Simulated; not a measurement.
# WO2: field gradients at two levels of theory

Cell: a measured structure from the Crystallography Open Database (COD), its atoms then relaxed with PBE in this cell.

Space group P2_1/c (No. 14); a = 5.5635, b = 4.8986, c = 5.6644 Å, β = 120.44°.

```
site  Wyckoff  site symmetry       x       y       z
   W       4e              1  0.7696  0.0066  0.7840
  O5       4e              1  0.8865  0.7800  0.1216
  O9       4e              1  0.6094  0.3017  0.9069
```

One atom of each set is listed.

First run. All values are calculated (DFT, PBE, plane waves and PAW, scalar-relativistic, collinear spin, 420 eV cutoff, Γ-centred 8×8×8 k-points, Fermi–Dirac smearing 0.05 eV), not measured. Start moments as typed (μB): 2 on each W, none on the rest.

| site | V_zz (10²¹ V/m²) | η |
| --- | --- | --- |
| W | -7.93 | 0.71 |
| O5 | 3.33 | 0.59 |
| O9 | -2.83 | 0.71 |

Second run. The same atoms and settings, except that the functional is LDA.

(1) Given the first result, estimate the second.

Results:

(1) 

```json
{"site": "W", "V_zz": "-7.11", "η": "0.77", "change of V_zz": "+0.82"}
{"site": "O5", "V_zz": "3.06", "η": "0.53", "change of V_zz": "-0.27"}
{"site": "O9", "V_zz": "-2.59", "η": "0.70", "change of V_zz": "+0.24"}
```

The largest change of V_zz is on W, from -7.93 to -7.11. In per cent, |V_zz| changes by -10 on W, -9 to -8 on O (all sites that start above 2).

With no gap above 0.1 eV, as in a metal, the gradients converge slowly in k; expect changes of a tenth or more on a denser mesh. Without spin–orbit coupling the gradients at and beside W can be off by some per cent, at some sites by more. The start moments die out, and the run ends without spin.
For the first run: At this cell the PBE pressure is 6 GPa, so with PBE the cell would grow if it were relaxed.
For the second run: At this cell the LDA pressure is -8 GPa, so with LDA the cell would shrink if it were relaxed.

Time and hardware: of two timed runs behind this (inputs of 12 atoms), the shorter took 66 s of wall time and the longer 4.1 min, on 4 threads of Arm Neoverse V2 or Intel Xeon Platinum 8259CL (Skylake/Cascade Lake). Launch command: `dft run input.yaml --threads 4 --pin off --max-ram 8192MiB --backend cpu --events-out ev --progress --plain --runs-dir out`. The hosts were shared, and the program was a development build.
